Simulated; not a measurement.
## Sensitivity of the gradients in Zr5Al3 to the input

Cell: a computed structure from the Materials Project (it need not be an observed phase).

Space group P6_3/mcm (No. 193); a = 8.3453, c = 5.5418 Å, γ = 120.00°.

```
site  Wyckoff  site symmetry       x       y       z
 Zr1       4d            3.2  0.6667  0.3333  0.5000
 Zr5       6g            m2m  0.0000  0.7611  0.7500
  Al       6g            m2m  0.0000  0.3931  0.7500
```

One atom of each set is listed.

Reference run. The numbers come from a DFT calculation (PBE, plane waves and PAW, scalar-relativistic, 420 eV cutoff, Γ-centred 5×5×6 k-points, Fermi–Dirac smearing 0.05 eV).

**Question.** The input is changed as follows: `basis.ecutwfc`: not typed → 36.7 Ry. What happens to V_zz (10²¹ V/m²) and η?

**Answer.** 

```json
{"site": "Zr1", "V_zz reference": "11.90", "η reference": "0.00", "V_zz changed": "11.90", "η changed": "0.00"}
{"site": "Zr5", "V_zz reference": "-5.40", "η reference": "0.68", "V_zz changed": "-5.41", "η changed": "0.68"}
{"site": "Al", "V_zz reference": "1.16", "η reference": "0.66", "V_zz changed": "1.16", "η changed": "0.66"}
```

No V_zz moves by more than 0.01. SCF iterations: 7 and 7.

On the reference run: With no gap above 0.1 eV, as in a metal, the gradients can converge slowly in k. Without spin–orbit coupling (the program notes it for Zr) the gradients can shift by some per cent, and by up to a factor of two, as the program warns.

Cost: of two timed runs behind this (inputs of 16 atoms), the shorter took 27 s of wall time and the longer 36 s, on one thread of Intel Xeon 6975P-C (Granite Rapids). Launch command: `dft run input.yaml --threads 1 --pin off --max-ram 2560MiB --backend cpu --events-out ev --progress --plain --runs-dir out`. The hosts were shared, and the program was a development build.
